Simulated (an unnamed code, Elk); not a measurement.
# Where the states of BeS lie

```cif
data_structure
_symmetry_space_group_name_H-M 'P 1'
_symmetry_Int_Tables_number 1
_cell_length_a 3.4295
_cell_length_b 3.4295
_cell_length_c 3.4295
_cell_angle_alpha 60.000
_cell_angle_beta 60.000
_cell_angle_gamma 60.000
_cell_volume 28.52
loop_
_atom_site_label
_atom_site_type_symbol
_atom_site_fract_x
_atom_site_fract_y
_atom_site_fract_z
_atom_site_occupancy
Be1 Be 0.00000 0.00000 0.00000 1
S1 S 0.75000 0.75000 0.75000 1
```

The runs use the primitive cell with vectors (0.000, 2.425, 2.425), (2.425, 0.000, 2.425), (2.425, 2.425, 0.000) Å, to which the k mesh refers.

Conventional cell: a = 4.850 Å, b = 4.850 Å, c = 4.850 Å, α = 90.00°, β = 90.00°, γ = 90.00°. Be (atom 1) is surrounded by 4 S at 2.10 Å. S (atom 2) has 4 Be at 2.10 Å as nearest neighbours.

The cell is COD entry 9008836, as deposited and not checked against the literature; nothing was relaxed. It is an old determination, and later ones may differ.

These are results of Elk 11.2.3 with local patches, DFT, PBE, all-electron APW+lo, Dirac cores, scalar-relativistic bands, not measurements.

Sampling and basis: a Γ-centred 9×9×9 k mesh, Fermi–Dirac smearing of 0.0272 eV, R·Kmax = 8 on the mean sphere radius, lmax = 10, no spin polarisation; Elk's stock basis has no local orbital for empty d or f shells, so empty levels can lie too high; the unnamed code's LAPW agrees with Elk's plain run of this crystal within 0.15 eV in the gap (where the two part, Elk's levels and gaps are left out).

States per eV and cell, averaged over 0.6 eV, from -6.2 to 5.8 eV, with energies (bin centres) from the valence-band top; empty bins are left out. The partial columns, the largest 5 alone, are parts inside the muffin-tin spheres by angular momentum, or the part between the spheres (interstitial), summed over atoms of an element.

```
E (eV)  total  interstitial   S p  Be p  Be s   S d
  -6.0   0.02          0.01  0.01  0.00  0.00  0.00
  -5.4   0.37          0.21  0.13  0.01  0.02  0.00
  -4.8   1.49          0.79  0.53  0.04  0.10  0.01
  -4.3   0.85          0.43  0.31  0.02  0.05  0.00
  -3.7   0.86          0.42  0.34  0.04  0.03  0.00
  -3.1   1.10          0.52  0.46  0.06  0.03  0.01
  -2.5   1.58          0.71  0.71  0.11  0.02  0.01
  -1.9   1.61          0.68  0.77  0.12  0.02  0.01
  -1.4   1.48          0.59  0.76  0.10  0.01  0.01
  -0.8   0.81          0.30  0.44  0.05  0.00  0.01
  -0.2   0.20          0.07  0.12  0.01  0.00  0.00
   3.3   0.02          0.02  0.00  0.00  0.00  0.00
   3.8   0.16          0.11  0.00  0.01  0.00  0.01
   4.4   0.34          0.24  0.01  0.03  0.01  0.03
   5.0   0.63          0.42  0.03  0.07  0.02  0.06
   5.6   1.72          1.10  0.08  0.19  0.07  0.17
```

Task: Which of the resolved shells contributes most in the top eV of the valence band?

Result: S p, with 55 % of all states there; Be p follows with 6 %.

Wall time of the runs with 2 atoms in the input: unnamed code, 6 s on one thread of Intel Xeon 6975P-C (Granite Rapids). Some hosts were shared with other jobs. The unnamed code was a development build.
